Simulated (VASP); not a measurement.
Crystal: SrFeO3.

```
Sr Fe O
1.0
     3.82881    0.00000    0.00000
     0.00000    3.82881    0.00000
     0.00000    0.00000    3.82881
Sr Fe O
1 1 3
Direct
  0.00000 0.00000 0.00000
  0.50000 0.50000 0.50000
  0.00000 0.50000 0.50000
  0.50000 0.00000 0.50000
  0.50000 0.50000 0.00000
```

The cell is a database's computed one.

Base run:

| Property | Result |
| --- | --- |
| Program | VASP 6.6.1 |
| Functional | PBEsol |
| Potentials or basis | VASP PAW PBE potentials, release 64 (Sr_sv, Fe, O) |
| Cutoff | 520 eV |
| k mesh | 9 × 9 × 9 |
| Occupations | fermi-dirac, width 0.05 eV |
| Spin | collinear spin, ferromagnetic start |
| Starting moments | [0.0, 4.0, 0.0, 0.0, 0.0] μB |
| Hubbard terms | Fe d U = 6 eV |

Its results: band gap on the k mesh none (metal or under the smearing width); pressure 2.3 GPa; net moment 4.31 μB per cell; site moments Sr +0.01; Fe +4.04; O +0.07 μB.

**Question.** The run is repeated on the same cell with these changes: hubbard terms from Fe d U = 6 eV to none. What comes out?

**Answer.** Band gap on the k mesh none (metal or under the smearing width); pressure -4.3 GPa; net moment 3.50 μB per cell; site moments Sr +0.01; Fe +2.83; O +0.15 μB.

Caveats: the PAW data sets were made with another functional, which shifts forces and pressure a little; a cell with one magnetic atom can't hold antiferromagnetic order, which such compounds often take; semilocal functionals often make such compounds metallic where correlation or magnetic order opens a gap, which also shifts bond lengths (some runs).

Of two timed runs behind this (inputs of 5 atoms), the shorter needed 45 s of wall time and the longer 47 s, on one MPI rank of Intel Xeon 6975P-C (Granite Rapids). Launch command: `mpirun -np 1 vasp_std > vasp.out`. The hosts were shared with other jobs.
